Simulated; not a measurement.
# SnPt3 (100): what the settings of a slab run do, part 2 of 2

How much do vacuum, thickness, mesh, cutoff and the like matter for a slab of SnPt3 (100)? Settings are changed run by run, sound or not.

DFT PBE, scalar-relativistic, plane waves, PAW. The steps go on from the part before.

**7. Changed: field of 0.6 V/Å along c**

input.yaml reads:

```yaml
crystal:
  lattice:
    - [4.0605959499, 0.0, 0.0]
    - [0.0, 4.0605959499, 0.0]
    - [0.0, 0.0, 25.1514898747]
  atoms:
    - { symbol: Pt, position: [0.0, 0.5, 0.2981930708] }
    - { symbol: Pt, position: [0.5, 0.0, 0.2981930708] }
    - { symbol: Sn, position: [0.0, 0.0, 0.3789158425] }
    - { symbol: Pt, position: [0.5, 0.5, 0.3789158425] }
    - { symbol: Pt, position: [0.0, 0.5, 0.4596386142] }
    - { symbol: Pt, position: [0.5, 0.0, 0.4596386142] }
    - { symbol: Sn, position: [0.0, 0.0, 0.5403613858] }
    - { symbol: Pt, position: [0.5, 0.5, 0.5403613858] }
    - { symbol: Pt, position: [0.0, 0.5, 0.6210841575] }
    - { symbol: Pt, position: [0.5, 0.0, 0.6210841575] }
    - { symbol: Sn, position: [0.0, 0.0, 0.7018069292] }
    - { symbol: Pt, position: [0.5, 0.5, 0.7018069292] }
basis:
  ecutwfc: 420
kpoints:
  mp_grid: { grid: [9, 9, 1] }
hamiltonian:
  xc: pbe
scf:
  occupations: { method: gaussian, width: 0.1 }
  max_iter: 84
output:
  forces: true
  stress: true
  eigenvalues: true
efield:
  axis: 3
  dipole_correction: true
  ramp_width: 0.04
  amplitude: 0.6
```

The run is started by

```console
> dft run input.yaml --threads 4 --pin off --max-ram 10240MiB --backend cpu --events-out ev --progress --plain --runs-dir out
```

The program printed (excerpt; [...] marks lines left out):

```text
Warning: RAYON_NUM_THREADS=4 ignored (pool sized by the plan → 4); use --threads N
[...]
Pseudopotentials: kind: paw
Pseudopotential: Pt, paw, valence charge 18, recommended cutoff 420 eV (normal), Pt.paw
Pseudopotential: Sn, paw, valence charge 14, recommended cutoff 420 eV (normal), Sn.paw
Functional definition: PBE
[...]
Crystal: 12 atoms, lattice volume = 414.709 Å³
Basis set: ecut = 420 eV, 8133 PW (Γ), exchange–correlation on 60×60×360 points (8 copies of the dense FFT grid, shifted against one another)
Bands: 123, of which v1, the nominal top of the filled ones, is band 102 counted from 1 (101 counted from 0)
Symmetry: 8 space group operations
Space group: P4mm (ITA 99), of the structure as read, at distance tolerance 7.5e-5 Å
k-points: 15 of 81
[...]
Work function:   not extracted (applied field tilts the vacuum); planar V_es + V_field profile in the machine report
Levels:          The Fermi level and band energies are counted from a zero that moves with the ramp; work functions are not
[...]
--- Forces (eV/Å), atoms counted from 1 ---
  atom   1  Pt     0.00000000     0.00000000     0.64381435
  atom   2  Pt     0.00000000     0.00000000     0.64381435
  atom   3  Sn    -0.00000000    -0.00000000    -0.97650109
  atom   4  Pt    -0.00000000    -0.00000000    -0.22819067
  atom   5  Pt     0.00000000     0.00000000    -0.02705746
  atom   6  Pt    -0.00000000     0.00000000    -0.02705746
  atom   7  Sn    -0.00000000     0.00000000    -0.21749607
  atom   8  Pt     0.00000000    -0.00000000     0.09801323
[...]
--- Stress (GPa, compression-positive) ---
       -2.406332      -0.000000      -0.000000
       -0.000000      -2.406332      -0.000000
       -0.000000      -0.000000      -1.053638
  P = ⅓ Tr σ = -1.9554 GPa (-19.554 kbar)
--- Band table (eV; the first three rows and the last of 15) ---
[...]
```

It took 33 s on 4 threads of Intel Xeon Platinum 8488C (Sapphire Rapids), shared host; peak memory 1.6 GiB.

**8. Changed: occupations methfessel-paxton 0.2 eV**

Edit input.yaml of step 7 so:

```diff
@@ -25,4 +25,3 @@
 scf:
-  occupations: { method: gaussian, width: 0.1 }
-  max_iter: 84
+  occupations: { method: methfessel_paxton, width: 0.2 }
 output:
@@ -35,2 +34 @@
   ramp_width: 0.04
-  amplitude: 0.6
```

The run is started by

```console
> dft run input.yaml --threads 4 --pin off --max-ram 10240MiB --backend cpu --events-out ev --progress --plain --runs-dir out
```

The program printed (excerpt; [...] marks lines left out):

```text
[...]
SCF converged after 11 iterations
Stability not checked: this state was not tested for a lower state beside it, because cold or Methfessel-Paxton smearing, or corrected tetrahedra, fill the levels in a way that the test cannot read (fill_not_monotonic; see scf.lower_state_search)
Free energy (F): -130780.717771 eV
[...]
E sigma→0 (E₀):  -130780.712153 eV
Entropy (-TS):   -0.022469 eV (-1.872 meV/atom)
Fermi energy:    7.211799 eV
Dipole field:    D = 0.037006 V/Å  (p = 0.084810 e·Å, saw-weighted, corrected)
Work function:   Φ+ = 4.6441 eV   Φ− = 5.5749 eV
Levels:          The Fermi level and band energies are counted from a zero that moves with the ramp; work functions are not
[...]
--- Forces (eV/Å), atoms counted from 1 ---
  atom   1  Pt     0.00000000    -0.00000000     0.66599126
  atom   2  Pt     0.00000000     0.00000000     0.66599126
  atom   3  Sn    -0.00000000    -0.00000000    -1.00582959
  atom   4  Pt    -0.00000000     0.00000000    -0.21925562
  atom   5  Pt     0.00000000     0.00000000    -0.03125753
  atom   6  Pt    -0.00000000     0.00000000    -0.03125753
  atom   7  Sn    -0.00000000     0.00000000    -0.19872167
  atom   8  Pt     0.00000000     0.00000000     0.07622832
[...]
--- Stress (GPa, compression-positive) ---
       -2.546213      -0.000000      -0.000000
       -0.000000      -2.546213      -0.000000
       -0.000000      -0.000000      -1.111620
  P = ⅓ Tr σ = -2.0680 GPa (-20.680 kbar)
--- Band table (eV; the first three rows and the last of 15) ---
[...]
```

Run time: 18 s. Hardware: 4 threads of Intel Xeon Platinum 8488C (Sapphire Rapids), shared host; peak memory 1.5 GiB.

This gives work function 4.64 eV (top face), 5.57 eV (bottom face); dipole along +c 0.085 e·Å per cell.

**9. Setting: k mesh 1×9×1**

Edit input.yaml of step 8 so:

```diff
@@ -21,3 +21,3 @@
 kpoints:
-  mp_grid: { grid: [9, 9, 1] }
+  mp_grid: { grid: [1, 9, 1] }
 hamiltonian:
@@ -25,3 +25,3 @@
 scf:
-  occupations: { method: methfessel_paxton, width: 0.2 }
+  occupations: { method: gaussian, width: 0.1 }
 output:
```

The run is started by

```console
> dft run input.yaml --threads 4 --pin off --max-ram 10240MiB --backend cpu --events-out ev --progress --plain --runs-dir out
```

The program printed (excerpt; [...] marks lines left out):

```text
Warning: crystal.symmetry: narrowed to the stabiliser of the k-point mesh — unitary ops 8 → 4; excluded 4 operations that carry a point of the 1×9×1 mesh (shift [0, 0, 0]) off the mesh (the run samples exactly the mesh kpoints.mp_grid names, as under crystal.symmetry.detect: false, and [...]
Warning: RAYON_NUM_THREADS=4 ignored (pool sized by the plan → 4); use --threads N
[...]
[... 4 set-up lines as earlier in the session ...]
[...]
Crystal: 12 atoms, lattice volume = 414.709 Å³
Basis set: ecut = 420 eV, 8133 PW (Γ), exchange–correlation on 60×60×360 points (8 copies of the dense FFT grid, shifted against one another)
Bands: 123, of which v1, the nominal top of the filled ones, is band 102 counted from 1 (101 counted from 0)
Symmetry: 4 space group operations
k-points: 5 of 9
[...]
SCF converged after 16 iterations
Free energy (F): -130779.625801 eV
[...]
E sigma→0 (E₀):  -130779.581422 eV
Entropy (-TS):   -0.088759 eV (-7.397 meV/atom)
Fermi energy:    7.229453 eV
Dipole field:    D = 0.000214 V/Å  (p = 0.000489 e·Å, saw-weighted, corrected)
Work function:   Φ+ = 5.3721 eV   Φ− = 5.3775 eV
Levels:          The Fermi level and band energies are counted from a zero that moves with the ramp; work functions are not
[...]
--- Forces (eV/Å), atoms counted from 1 ---
  atom   1  Pt    -0.00000000     0.00000000    -0.25232667
  atom   2  Pt     0.00000000     0.00000000     0.50573446
  atom   3  Sn    -0.00000000     0.00000000    -0.80408018
  atom   4  Pt    -0.00000000     0.00000000    -0.04413784
  atom   5  Pt    -0.00000000     0.00000000    -0.18324418
  atom   6  Pt    -0.00000000     0.00000000    -0.08530094
  atom   7  Sn     0.00000000     0.00000000     0.22677846
  atom   8  Pt    -0.00000000     0.00000000    -0.22692358
[...]
--- Stress (GPa, compression-positive) ---
       -9.530994      -0.000000      -0.000000
       -0.000000       1.476392      -0.000000
       -0.000000      -0.000000       2.569819
  P = ⅓ Tr σ = -1.8283 GPa (-18.283 kbar)
--- Band table (eV; the first three rows and the last of 5) ---
[...]
```

Run time: 11 s. Hardware: 4 threads of Intel Xeon Platinum 8488C (Sapphire Rapids), shared host; peak memory 1.2 GiB.

This gives work function 5.37 eV.

**10. Setting: cutoff 360 eV**

Edit input.yaml of step 9 so:

```diff
@@ -19,5 +19,5 @@
 basis:
-  ecutwfc: 420
+  ecutwfc: 360
 kpoints:
-  mp_grid: { grid: [1, 9, 1] }
+  mp_grid: { grid: [9, 9, 1] }
 hamiltonian:
```

The run is started by

```console
> dft run input.yaml --threads 4 --pin off --max-ram 10240MiB --backend cpu --events-out ev --progress --plain --runs-dir out
```

The program printed (excerpt; [...] marks lines left out):

```text
Warning: basis.ecutwfc = 360 eV is below the records' recommended 420 eV, and the density's cutoff is lower with it unless basis.ecutrho_ratio is high enough to keep the records' density cutoff: compare with a run at a higher cutoff
Warning: RAYON_NUM_THREADS=4 ignored (pool sized by the plan → 4); use --threads N
[...]
[... 4 set-up lines as earlier in the session ...]
[...]
Crystal: 12 atoms, lattice volume = 414.709 Å³
Basis set: ecut = 360 eV, 6397 PW (Γ), exchange–correlation on 54×54×320 points (8 copies of the dense FFT grid, shifted against one another)
Bands: 123, of which v1, the nominal top of the filled ones, is band 102 counted from 1 (101 counted from 0)
[... 2 set-up lines as earlier in the session ...]
k-points: 15 of 81
[...]
SCF converged after 11 iterations
Free energy (F): -130780.691404 eV
[...]
E sigma→0 (E₀):  -130780.663847 eV
Entropy (-TS):   -0.055114 eV (-4.593 meV/atom)
Fermi energy:    7.215218 eV
Dipole field:    D = 0.036329 V/Å  (p = 0.083261 e·Å, saw-weighted, corrected)
Work function:   Φ+ = 4.6498 eV   Φ− = 5.5636 eV
Levels:          The Fermi level and band energies are counted from a zero that moves with the ramp; work functions are not
[...]
--- Forces (eV/Å), atoms counted from 1 ---
  atom   1  Pt     0.00000000     0.00000000     0.66401902
  atom   2  Pt     0.00000000     0.00000000     0.66401902
  atom   3  Sn    -0.00000000     0.00000000    -1.00222951
  atom   4  Pt    -0.00000000    -0.00000000    -0.22285570
  atom   5  Pt     0.00000000     0.00000000    -0.03049752
  atom   6  Pt    -0.00000000     0.00000000    -0.03049752
  atom   7  Sn    -0.00000000    -0.00000000    -0.19779382
  atom   8  Pt     0.00000000     0.00000000     0.06884971
[...]
--- Stress (GPa, compression-positive) ---
       -2.524202      -0.000000      -0.000000
       -0.000000      -2.524202      -0.000000
       -0.000000      -0.000000      -1.088742
  P = ⅓ Tr σ = -2.0457 GPa (-20.457 kbar)
--- Band table (eV; the first three rows and the last of 15) ---
[...]
```

It took 18 s on 4 threads of Intel Xeon Platinum 8488C (Sapphire Rapids), shared host; peak memory 1.3 GiB.

This gives work function 4.65 eV (top face), 5.56 eV (bottom face); dipole along +c 0.083 e·Å per cell.

**11. All changes side by side**

The summary covers parts 1 to 2.

| change | outcome | SCF cycles | time | ΔE (meV/atom) | Δγ (J/m²) | Δφ, top face (eV) | largest force (eV/Å) |
| --- | --- | --- | --- | --- | --- | --- | --- |
| base run | converged | 11 | 20 s | 0 | 0 | 0 | 1.002 |
| no preconditioner, β = 0.7 | converged with warnings | 23 | 64 s | 0.0 | 0.000 | 0.00 | 1.002 |
| at most 2 SCF cycles | not converged | 2 | 15 s |  |  |  |  |
| occupations gaussian 0.5 eV | converged | 9 | 24 s | -4.4 | -0.026 | +0.03 | 0.945 |
| vacuum of 10 Å | converged with warnings | 11 | 23 s | 0.0 | 0.000 | 0.00 | 1.002 |
| field of 1.5 V/Å along c | converged with warnings | 13 | 33 s | -124.7 |  |  | 0.942 |
| field of 0.6 V/Å along c | converged | 12 | 33 s | -22.5 |  |  | 0.977 |
| occupations methfessel-paxton 0.2 eV | converged | 11 | 18 s | -0.2 | -0.001 | -0.01 | 1.006 |
| k mesh 1×9×1 | converged with warnings | 16 | 11 s | +94.0 | +0.548 | +0.72 | 1.376 |
| cutoff 360 eV | converged with warnings | 11 | 18 s | +3.8 |  | 0.00 | 1.002 |

Changes count from the base run, and γ keeps the base's bulk energy; total energies of different functionals are not compared. No result came from: at most 2 SCF cycles. The surface energy moves most with k mesh 1×9×1 (+0.548 J/m²). The work function is most disturbed by k mesh 1×9×1 (+0.72 eV). Runs at poor settings converge too, but their values are no properties of the surface.
